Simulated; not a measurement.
**K2Au3: frozen-core PAW against all-electron methods**

```xyz
5
Lattice="-2.4375 2.7727 5.0020 2.4375 -2.7727 5.0020 2.4375 2.7727 -5.0020" Properties=species:S:1:pos:R:3 pbc="T T T"
K     0.0000    2.7727    1.9708
K     2.4375    0.0000    3.0312
Au    0.0000    0.0000    0.0000
Au    2.4375    1.4063    0.0000
Au    0.0000    1.3664    5.0020
```

Atoms are numbered in the order listed.

The cell is COD entry 7209415, as deposited and not checked against the literature; nothing was relaxed.

Spin–orbit coupling is left out, though it moves levels of the heavy atoms by tenths of an eV or more.

Levels of theory: DFT, PBE, PAW with the program's default frozen-core files, scalar-relativistic; DFT, PBE, all-electron PAW with datasets made for the crystal, scalar-relativistic; DFT, PBE, all-electron LAPW, scalar-relativistic.

For PAW: a Γ-centred 6×6×8 k mesh, Fermi–Dirac smearing of 0.08 eV, cutoff 420 eV, no spin polarisation; this mesh doesn't keep the crystal's whole symmetry, which leaves small spurious terms. The crystal-made all-electron datasets (AE datasets) take a cutoff of 260 eV at this cell. LAPW targets a basis error of 1 meV/atom. The runs share mesh, smearing and spin set-up. Plane-wave (PAW) pressures include the program's estimate of the Pulay term.

Stress and pressure are positive in compression.

Levels count from the Fermi level.

```
                       quantity     PAW  AE datasets    LAPW
                 pressure (GPa)    1.57         1.57    1.57
                stress xx (GPa)    1.99         1.99    1.99
                stress yy (GPa)    1.35         1.35    1.35
                stress zz (GPa)    1.36         1.36    1.36
          force on K1, z (eV/Å)  -0.032       -0.033  -0.033
         force on Au4, y (eV/Å)   0.121        0.121   0.121
highest filled level at F2 (eV)  -1.678       -1.678  -1.677
  lowest empty level at F2 (eV)   0.272        0.272   0.272
 highest filled level at Γ (eV)  -2.155       -2.154  -2.154
   lowest empty level at Γ (eV)   0.480        0.480   0.480
```

PAW's pressure differs from the LAPW value by about 0.01 GPa or less.

Timing: 3 timed runs behind this (inputs of 5 atoms) took 56 s to 7.6 min of wall time each, on 2 threads (processor not recorded). The program was a development build.
